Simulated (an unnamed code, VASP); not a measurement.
## MgSn: VASP beside the unnamed code

```xyz
2
Lattice="0.0000 3.0928 3.0928 3.0928 0.0000 3.0928 3.0928 3.0928 0.0000" Properties=species:S:1:pos:R:3 pbc="T T T"
Mg    0.0000    0.0000    0.0000
Sn    3.0928    3.0928    3.0928
```

Alike in both runs: task single point; functional PBEsol; k mesh 12 × 12 × 12; occupations gaussian, width 0.1 eV; no spin polarisation.

|  | VASP | unnamed code |
| --- | --- | --- |
| version | VASP 6.6.1 | unnamed code |
| potentials or method | VASP PAW PBE potentials, release 64 (Mg, Sn_d) | scalar-relativistic, plane waves, PAW |
| plane-wave cutoff (eV) | 520 | 420 |
| valence electrons in the cell | 16 | 24 |

```csv
,VASP,unnamed code,unnamed code less VASP
gap on the k mesh at the Fermi level (eV),none,none,-
pressure (GPa),-4.3,-4.3,+0.07
```

A gap of «none» marks a metal or a gap that the smearing closes. The functional is the same, so the differences come from potentials, cutoffs and numerics. The two sets of potentials don't hold the same shells in valence.

Caveats: the PAW data sets were made with another functional, which shifts forces and pressure a little (VASP).

Run times:

- unnamed code: 13 s of wall time on 1 thread (processor not recorded), started by `dft run input.yaml --threads 1 --pin off --max-ram 1331MiB --backend cpu --events-out ev --progress --plain --runs-dir out`.

Each time is that of a single run on a shared host, so it is rough. A run may also have computed things that aren't shown. The unnamed code was a development build.
